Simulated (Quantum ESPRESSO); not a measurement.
# ZrPbO3 (Amm2) in Quantum ESPRESSO: a series of runs

One crystal, ZrPbO3, is run at these levels: PBEsol; tasks: single point, equation of state.

Everything below comes from runs of Quantum ESPRESSO 7.5. Logs are shortened: lines on timing, memory, paths and dates and some standing lists are left out, and cuts for length are marked.

### Step 1. The structure

It takes space group Amm2 (No. 38, orthorhombic). Conventional cell: a = 4.134 Å, b = 5.890 Å, c = 5.897 Å, α = 90.00°, β = 90.00°, γ = 90.00°. Pb (site symmetry mm2) has 12 O at 2.83 to 3.07 Å as nearest neighbours. Around Zr (site symmetry mm2) lie 6 O at 2.06 to 2.11 Å. O (site symmetry mm2) is surrounded by 2 Zr at 2.07 Å. O (site symmetry m) has 2 Zr at 2.06 to 2.11 Å as nearest neighbours.

### Step 2. Single point, PBEsol, 13.50 Å³/atom

pw.in reads:

```
&CONTROL
  calculation = 'scf'
  prefix = 'pwscf'
  outdir = './tmp'
  pseudo_dir = './pseudo'
  tstress = .true.
  disk_io = 'nowf'
/
&SYSTEM
  ibrav = 0
  nat = 5
  ntyp = 3
  ecutwfc = 45
  ecutrho = 360
  nbnd = 31
  occupations = 'smearing'
  smearing = 'fd'
  degauss = 0.00367493
/
&ELECTRONS
  conv_thr = 1d-09
  electron_maxstep = 120
  mixing_beta = 0.5
/
ATOMIC_SPECIES
Pb   207.2000 pb_pbesol_v1.uspp.F.UPF
Zr    91.2240 zr_pbesol_v1.uspp.F.UPF
O     15.9990 o_pbesol_v1.2.uspp.F.UPF
CELL_PARAMETERS angstrom
   4.0496089734    0.0000000000    0.0000000000
   0.0000000000    2.8848810902    2.8883096415
   0.0000000000   -2.8848810902    2.8883096415
ATOMIC_POSITIONS crystal
Pb     0.0000000000    0.0000000000    0.0000000000
Zr     0.5000000000    0.5310000000    0.5310000000
O      0.0000000000    0.5200000000    0.5200000000
O      0.5000000000    0.0380000000    0.5180000000
O      0.5000000000    0.5180000000    0.0380000000
K_POINTS automatic
7 7 7 0 0 0
```

Potentials or basis: GBRV 1.5 PBEsol.

The run is started by

```sh
> OMP_NUM_THREADS=1 mpirun -n 2 pw.x -nk 2 -in pw.in > pw.out
```

pw.out:

```text
This program is part of the open-source Quantum ESPRESSO suite
     for quantum simulation of materials; please cite
[... 6 lines left out ...]
     using ibrav=0 with symmetry is DISCOURAGED, use correct ibrav instead

     K-points division:     npool     =       2
     Subspace diagonalization in iterative solution of the eigenvalue problem:
     a serial algorithm will be used

     G-vector sticks info
     --------------------
     sticks:   dense  smooth     PW     G-vecs:    dense   smooth      PW
     Sum        1693     849    245                52499    18637    2961

     Using Slab Decomposition

     bravais-lattice index     =            0
     lattice parameter (alat)  =       7.6527  a.u.
     unit-cell volume          =     455.4192 (a.u.)^3
     number of atoms/cell      =            5
     number of atomic types    =            3
     number of electrons       =        44.00
     number of Kohn-Sham states=           31
     kinetic-energy cutoff     =      45.0000  Ry
     charge density cutoff     =     360.0000  Ry
     scf convergence threshold =      1.0E-09
     mixing beta               =       0.5000
     number of iterations used =            8  plain     mixing
     Exchange-correlation= SLA  PW   PSX  PSC
                           (   1   4  10   8   0   0   0)

     celldm(1)=   7.652652  celldm(2)=   0.000000  celldm(3)=   0.000000
     celldm(4)=   0.000000  celldm(5)=   0.000000  celldm(6)=   0.000000

     crystal axes: (cart. coord. in units of alat)
               a(1) = (   1.000000   0.000000   0.000000 )
               a(2) = (   0.000000   0.712385   0.713232 )
               a(3) = (   0.000000  -0.712385   0.713232 )

     reciprocal axes: (cart. coord. in units 2 pi/alat)
               b(1) = (  1.000000  0.000000 -0.000000 )
               b(2) = ( -0.000000  0.701868  0.701034 )
               b(3) = (  0.000000 -0.701868  0.701034 )

     PseudoPot. # 1 for Pb read from file:
     pb_pbesol_v1.uspp.F.UPF
     Pseudo is Ultrasoft + core correction, Zval = 14.0
     Generated by new atomic code, or converted to UPF format
     Using radial grid of  899 points,  6 beta functions with:
                l(1) =   0
                l(2) =   0
                l(3) =   1
                l(4) =   1
                l(5) =   2
                l(6) =   2
     Q(r) pseudized with  6 coefficients,  rinner =    1.000   1.000   1.000
                                                       1.000   1.000

     PseudoPot. # 2 for Zr read from file:
     zr_pbesol_v1.uspp.F.UPF
     Pseudo is Ultrasoft + core correction, Zval = 12.0
     Generated by new atomic code, or converted to UPF format
     Using radial grid of  887 points,  6 beta functions with:
                l(1) =   0
                l(2) =   0
                l(3) =   1
                l(4) =   1
                l(5) =   2
                l(6) =   2
     Q(r) pseudized with  6 coefficients,  rinner =    1.200   1.200   1.200
                                                       1.200   1.200

     PseudoPot. # 3 for O  read from file:
     o_pbesol_v1.2.uspp.F.UPF
     Pseudo is Ultrasoft + core correction, Zval =  6.0
     Generated by new atomic code, or converted to UPF format
     Using radial grid of  737 points,  5 beta functions with:
                l(1) =   0
                l(2) =   0
                l(3) =   1
                l(4) =   1
                l(5) =   2
     Q(r) pseudized with  8 coefficients,  rinner =    0.900   0.900   0.900
                                                       0.900   0.900

     atomic species   valence    mass     pseudopotential
     Pb               14.00   207.20000     Pb( 1.00)
     Zr               12.00    91.22400     Zr( 1.00)
     O                 6.00    15.99900     O ( 1.00)

      4 Sym. Ops. (no inversion) found

   Cartesian axes

     site n.     atom                  positions (alat units)
         1        Pb     tau(   1) = (   0.0000000   0.0000000   0.0000000  )
         2        Zr     tau(   2) = (   0.5000000  -0.0000000   0.7574521  )
         3        O      tau(   3) = (   0.0000000  -0.0000000   0.7417610  )
         4        O      tau(   4) = (   0.5000000  -0.3419448   0.3965568  )
         5        O      tau(   5) = (   0.5000000   0.3419448   0.3965568  )

     number of k points=    64  Fermi-Dirac smearing, width (Ry)=  0.0037
                       cart. coord. in units 2pi/alat
        k(    1) = (   0.0000000   0.0000000   0.0000000), wk =   0.0058309
        k(    2) = (   0.0000000  -0.1002668   0.1001478), wk =   0.0233236
        k(    3) = (   0.0000000  -0.2005336   0.2002955), wk =   0.0233236
        k(    4) = (   0.0000000  -0.3008004   0.3004433), wk =   0.0233236
        k(    5) = (   0.0000000  -0.0000000   0.2002955), wk =   0.0116618
        k(    6) = (   0.0000000  -0.1002668   0.3004433), wk =   0.0233236
[... 56 lines left out ...]
[... 77 lines left out ...]
     estimated scf accuracy    <          7.0E-09 Ry

     iteration # 10     ecut=    45.00 Ry     beta= 0.50
     Davidson diagonalization with overlap
     ethr =  1.59E-11,  avg # of iterations =  3.5

     negative rho (up, down):  7.979E-02 0.000E+00

     total energy              =    -360.16162470 Ry
     estimated scf accuracy    <          1.9E-09 Ry

     iteration # 11     ecut=    45.00 Ry     beta= 0.50
     Davidson diagonalization with overlap
     ethr =  4.43E-12,  avg # of iterations =  2.2

     negative rho (up, down):  7.978E-02 0.000E+00

     End of self-consistent calculation

          k = 0.0000 0.0000 0.0000 (  2325 PWs)   bands (ev):

   -35.9355 -14.2818 -14.2700 -14.2568  -6.3649  -5.9184  -5.8767  -4.9806
    -4.9793  -4.9758  -4.8335  -4.8211   4.4367   7.8660   7.8728   7.9102
     9.3653   9.3897   9.4155  10.1875  10.2129  10.2293  14.2832  14.2865
    14.3555  17.3137  17.4555  17.5291  18.6573  18.7714  19.8835

          k = 0.0000-0.1003 0.1001 (  2329 PWs)   bands (ev):

   -35.9347 -14.3373 -14.2801 -14.2610  -6.2726  -5.8799  -5.7348  -4.9845
    -4.9837  -4.9767  -4.8607  -4.7957   4.2045   7.8194   7.9170   8.1407
     9.2195   9.2760   9.3397   9.6571  10.1701  10.2002  14.3283  14.6787
    14.7446  16.3166  17.2898  17.4074  18.7894  19.4527  19.8864

          k = 0.0000-0.2005 0.2003 (  2314 PWs)   bands (ev):

   -35.9327 -14.4929 -14.2762 -14.2575  -6.1432  -5.8064  -5.3612  -4.9984
    -4.9931  -4.9764  -4.9324  -4.6624   3.7776   7.5318   7.8862   7.8884
     8.9890   9.0534   9.2294   9.6502  10.1485  10.1799  14.3632  14.5570
    15.5389  15.5671  17.2028  17.2760  18.8693  19.8896  20.7425

          k = 0.0000-0.3008 0.3004 (  2326 PWs)   bands (ev):

   -35.9311 -14.6104 -14.2731 -14.2544  -6.0690  -5.7380  -5.1508  -5.0275
    -5.0010  -4.9828  -4.9757  -4.3981   3.4966   6.6651   7.7682   7.8149
     8.8907   8.9685   9.1478  10.1495  10.1828  10.4554  13.2833  14.3951
    15.8548  15.8637  17.4987  17.5395  18.9101  19.8914  21.4884

          k = 0.0000-0.0000 0.2003 (  2325 PWs)   bands (ev):

   -35.9338 -14.3429 -14.3264 -14.2783  -6.1826  -5.7700  -5.6670  -4.9867
    -4.9838  -4.9812  -4.8531  -4.8003   4.0139   7.8436   7.9366   8.2157
     8.9645   9.1502   9.3863   9.5679   9.8063  10.1512  14.6704  14.8468
    14.9364  16.2321  16.5267  17.2270  19.2075  19.7931  19.8895

          k = 0.0000-0.1003 0.3004 (  2312 PWs)   bands (ev):

   -35.9318 -14.4906 -14.3296 -14.2743  -6.0822  -5.6520  -5.3240  -4.9932
    -4.9915  -4.9820  -4.8942  -4.6855   3.6496   7.5314   7.8989   7.9446
     8.5850   8.9287   9.2354   9.5654   9.9504  10.1073  14.5874  14.7825
    15.5739  15.7626  16.7204  16.9930  19.3536  19.8919  20.9956

          k = 0.0000-0.2005 0.4006 (  2328 PWs)   bands (ev):

   -35.9303 -14.6075 -14.3262 -14.2711  -6.0359  -5.5719  -5.1225  -5.0196
    -5.0019  -4.9816  -4.9221  -4.4143   3.4011   6.6751   7.6871   7.8951
     8.5628   8.8412   9.3921   9.4966  10.1002  10.3420  13.6636  14.8310
    15.7724  15.7972  17.2711  17.3639  19.3843  19.8928  21.7575
[... 367 lines left out ...]
   -35.9234 -14.6383 -14.5883 -14.4682  -5.4843  -5.2080  -5.1969  -4.9694
    -4.9470  -4.4681  -4.2674  -4.2511   3.6118   6.0993   6.1705   6.5608
     6.8595   7.5168   7.8651  10.0418  10.0709  10.4175  15.1358  15.7198
    16.2885  17.5358  17.6042  18.0737  19.8940  21.7126  22.8153

          k = 0.4286 0.5013-0.1001 (  2328 PWs)   bands (ev):

   -35.9234 -14.6383 -14.5883 -14.4682  -5.4847  -5.2053  -5.1974  -4.9694
    -4.9470  -4.4676  -4.2705  -4.2505   3.6139   6.0846   6.1816   6.5565
     6.8606   7.5306   7.8582  10.0443  10.0603  10.4169  15.1843  15.7292
    16.2913  17.4683  17.5970  18.0560  19.8940  21.7295  22.8334

          k = 0.4286 0.4011 0.0000 (  2337 PWs)   bands (ev):

   -35.9250 -14.6424 -14.4799 -14.4646  -5.4595  -5.3401  -5.1547  -4.9817
    -4.9650  -4.6060  -4.5504  -4.3118   3.4782   6.2162   6.5241   6.7259
     7.6323   7.9786   8.3321   9.9104   9.9197  10.1666  14.5351  15.3929
    16.4578  16.8931  17.4523  17.6939  19.8937  21.7552  22.9105

          k = 0.4286-0.0000 0.6009 (  2327 PWs)   bands (ev):

   -35.9219 -14.6347 -14.5913 -14.5773  -5.2816  -5.2756  -5.2623  -4.9456
    -4.9443  -4.1859  -4.1561  -4.1515   4.1094   5.7186   5.7341   6.4816
     6.5428   6.6141   7.1120  10.3943  10.4070  10.4291  15.8496  16.3627
    16.4170  17.9942  18.0669  18.0734  19.8936  21.7925  21.8416

          k = 0.4286 0.6016-0.0000 (  2327 PWs)   bands (ev):

   -35.9219 -14.6347 -14.5913 -14.5773  -5.2896  -5.2658  -5.2636  -4.9456
    -4.9443  -4.1777  -4.1637  -4.1528   4.1125   5.6977   5.7424   6.4961
     6.5415   6.6161   7.1073  10.3999  10.4016  10.4250  15.8864  16.3718
    16.4081  17.9555  18.0344  18.0819  19.8936  21.8247  21.8661

     the Fermi energy is    11.9288 ev

!    total energy              =    -360.16162470 Ry
     estimated scf accuracy    <          3.0E-10 Ry
     smearing contrib. (-TS)   =      -0.00000000 Ry
     internal energy E=F+TS    =    -360.16162470 Ry

     The total energy is F=E-TS. E is the sum of the following terms:
     one-electron contribution =     -57.37763558 Ry
     hartree contribution      =      59.76073237 Ry
     xc contribution           =    -102.61257113 Ry
     ewald contribution        =    -259.93215036 Ry

     convergence has been achieved in  11 iterations

     Computing stress (Cartesian axis) and pressure

     negative rho (up, down):  7.978E-02 0.000E+00
          total   stress  (Ry/bohr**3)                   (kbar)     P=       98.71
   0.00078402   0.00000000   0.00000000          115.33        0.00        0.00
   0.00000000   0.00058820  -0.00000000            0.00       86.53       -0.00
   0.00000000   0.00000000   0.00064086            0.00        0.00       94.27

=------------------------------------------------------------------------------=
   JOB DONE.
=------------------------------------------------------------------------------=
```

Wall time 48 s (2 MPI ranks of Intel Xeon Platinum 8488C (Sapphire Rapids), shared host); peak memory 0.38 GiB.

Results:

| Item | Value |
| --- | --- |
| Free energy | -4900.2485 eV |
| Pressure | 9.9 GPa |
| Band gap on the k mesh | 2.75 eV, direct |

Caveat: spin-orbit coupling is left out, which as a rule narrows the gap of such compounds by several tenths of an eV; an odd mesh through Γ misses points on the zone boundary, where band edges often lie.

### Step 3. Single point, PBEsol, 13.78 Å³/atom

pw.in: that of step 2 with these lines changed.

```diff
@@ -29,5 +29,5 @@
 CELL_PARAMETERS angstrom
-   4.0496089734    0.0000000000    0.0000000000
-   0.0000000000    2.8848810902    2.8883096415
-   0.0000000000   -2.8848810902    2.8883096415
+   4.0781282861    0.0000000000    0.0000000000
+   0.0000000000    2.9051978236    2.9086505205
+   0.0000000000   -2.9051978236    2.9086505205
 ATOMIC_POSITIONS crystal
```

Potentials or basis: GBRV 1.5 PBEsol.

The run is started by

```sh
> OMP_NUM_THREADS=1 mpirun -n 2 pw.x -nk 2 -in pw.in > pw.out
```

Wall time 60 s (2 MPI ranks of Intel Xeon Platinum 8488C (Sapphire Rapids), shared host); peak memory 0.4 GiB.

Results (log left out):

```yaml
Free_energy: -4900.3188 eV
Pressure: 5.6 GPa
Band_gap_on_the_k_mesh: 2.73 eV, direct
```

Caveat: spin-orbit coupling is left out, which as a rule narrows the gap of such compounds by several tenths of an eV; an odd mesh through Γ misses points on the zone boundary, where band edges often lie.

### Step 4. Single point, PBEsol, 14.07 Å³/atom

pw.in: that of step 3 with these lines changed.

```diff
@@ -29,5 +29,5 @@
 CELL_PARAMETERS angstrom
-   4.0781282861    0.0000000000    0.0000000000
-   0.0000000000    2.9051978236    2.9086505205
-   0.0000000000   -2.9051978236    2.9086505205
+   4.1062541976    0.0000000000    0.0000000000
+   0.0000000000    2.9252343038    2.9287108131
+   0.0000000000   -2.9252343038    2.9287108131
 ATOMIC_POSITIONS crystal
```

The run is started by

```sh
> OMP_NUM_THREADS=1 mpirun -n 2 pw.x -nk 2 -in pw.in > pw.out
```

Run time: 51 s. Hardware: 2 MPI ranks of Intel Xeon Platinum 8488C (Sapphire Rapids), shared host; peak memory 0.4 GiB.

It converged, with:

```yaml
Free_energy: -4900.3530 eV
Pressure: 1.8 GPa
Band_gap_on_the_k_mesh: 2.67 eV, indirect (least direct gap 2.71 eV)
```

Caveat: spin-orbit coupling is left out, which as a rule narrows the gap of such compounds by several tenths of an eV; an odd mesh through Γ misses points on the zone boundary, where band edges often lie.

### Step 5. Single point, PBEsol, 14.36 Å³/atom

pw.in: that of step 4 with these lines changed.

```diff
@@ -29,5 +29,5 @@
 CELL_PARAMETERS angstrom
-   4.1062541976    0.0000000000    0.0000000000
-   0.0000000000    2.9252343038    2.9287108131
-   0.0000000000   -2.9252343038    2.9287108131
+   4.1340000000    0.0000000000    0.0000000000
+   0.0000000000    2.9450000000    2.9485000000
+   0.0000000000   -2.9450000000    2.9485000000
 ATOMIC_POSITIONS crystal
```

The run is started by

```sh
> OMP_NUM_THREADS=1 mpirun -n 2 pw.x -nk 2 -in pw.in > pw.out
```

Run time: 59 s. Hardware: 2 MPI ranks of Intel Xeon Platinum 8488C (Sapphire Rapids), shared host; peak memory 0.4 GiB.

Results (log left out):

```
Free energy            : -4900.3548 eV
Pressure               : -1.6 GPa
Band gap on the k mesh : 2.60 eV, indirect (least direct gap 2.69 eV)
```

Caveat: spin-orbit coupling is left out, which as a rule narrows the gap of such compounds by several tenths of an eV; an odd mesh through Γ misses points on the zone boundary, where band edges often lie.

### Step 6. Single point, PBEsol, 14.65 Å³/atom

pw.in: that of step 5 with these lines changed.

```diff
@@ -29,5 +29,5 @@
 CELL_PARAMETERS angstrom
-   4.1340000000    0.0000000000    0.0000000000
-   0.0000000000    2.9450000000    2.9485000000
-   0.0000000000   -2.9450000000    2.9485000000
+   4.1613782813    0.0000000000    0.0000000000
+   0.0000000000    2.9645038797    2.9680270591
+   0.0000000000   -2.9645038797    2.9680270591
 ATOMIC_POSITIONS crystal
```

Potentials or basis: GBRV 1.5 PBEsol.

The run is started by

```sh
> OMP_NUM_THREADS=1 mpirun -n 2 pw.x -nk 2 -in pw.in > pw.out
```

Run time: 63 s. Hardware: 2 MPI ranks of Intel Xeon Platinum 8488C (Sapphire Rapids), shared host; peak memory 0.4 GiB.

Results (log left out):

```yaml
Free_energy: -4900.3275 eV
Pressure: -4.7 GPa
Band_gap_on_the_k_mesh: 2.53 eV, indirect (least direct gap 2.67 eV)
```

Caveat: spin-orbit coupling is left out, which as a rule narrows the gap of such compounds by several tenths of an eV; an odd mesh through Γ misses points on the zone boundary, where band edges often lie.

### Step 7. Single point, PBEsol, 14.93 Å³/atom

pw.in: that of step 6 with these lines changed.

```diff
@@ -29,5 +29,5 @@
 CELL_PARAMETERS angstrom
-   4.1613782813    0.0000000000    0.0000000000
-   0.0000000000    2.9645038797    2.9680270591
-   0.0000000000   -2.9645038797    2.9680270591
+   4.1884009754    0.0000000000    0.0000000000
+   0.0000000000    2.9837544443    2.9873005022
+   0.0000000000   -2.9837544443    2.9873005022
 ATOMIC_POSITIONS crystal
```

The run is started by

```sh
> OMP_NUM_THREADS=1 mpirun -n 2 pw.x -nk 2 -in pw.in > pw.out
```

It took 50 s on 2 MPI ranks of Intel Xeon Platinum 8488C (Sapphire Rapids), shared host; peak memory 0.4 GiB.

Results (log left out):

* Free energy: -4900.2741 eV
* Pressure: -7.4 GPa
* Band gap on the k mesh: 2.46 eV, indirect (least direct gap 2.64 eV)

Caveat: spin-orbit coupling is left out, which as a rule narrows the gap of such compounds by several tenths of an eV; an odd mesh through Γ misses points on the zone boundary, where band edges often lie.

### Step 8. Single point, PBEsol, 15.22 Å³/atom

pw.in: that of step 7 with these lines changed.

```diff
@@ -29,5 +29,5 @@
 CELL_PARAMETERS angstrom
-   4.1884009754    0.0000000000    0.0000000000
-   0.0000000000    2.9837544443    2.9873005022
-   0.0000000000   -2.9837544443    2.9873005022
+   4.2150794079    0.0000000000    0.0000000000
+   0.0000000000    3.0027597620    3.0063284069
+   0.0000000000   -3.0027597620    3.0063284069
 ATOMIC_POSITIONS crystal
```

The run is started by

```sh
> OMP_NUM_THREADS=1 mpirun -n 2 pw.x -nk 2 -in pw.in > pw.out
```

It took 52 s on 2 MPI ranks of Intel Xeon Platinum 8488C (Sapphire Rapids), shared host; peak memory 0.42 GiB.

The run converged. Its results:

| Item | Value |
| --- | --- |
| Free energy | -4900.1973 eV |
| Pressure | -9.9 GPa |
| Band gap on the k mesh | 2.40 eV, indirect (least direct gap 2.62 eV) |

Caveat: spin-orbit coupling is left out, which as a rule narrows the gap of such compounds by several tenths of an eV; an odd mesh through Γ misses points on the zone boundary, where band edges often lie.

### Step 9. Equation of state, PBEsol

Potentials or basis: GBRV 1.5 PBEsol.

No new run: the results of the series are fitted here.

Results:

```
Equilibrium volume                        : 14.23 Å³/atom
Bulk modulus at fixed shape and positions : 169 GPa
Pressure derivative of the bulk modulus   : 4.4
```

Energy against volume, from the lowest point:
```tsv
volume (Å³/atom)	energy (meV/atom)
13.497	21.25
13.784	7.19
14.072	0.35
14.359	0.00
14.646	5.46
14.933	16.14
15.220	31.50
```

Caveat: the cell was scaled at fixed shape and fractional positions, which overstates the stiffness of a crystal with free parameters, most of all of layers and chains. Spin-orbit coupling is left out, which matters for the levels of Pb.
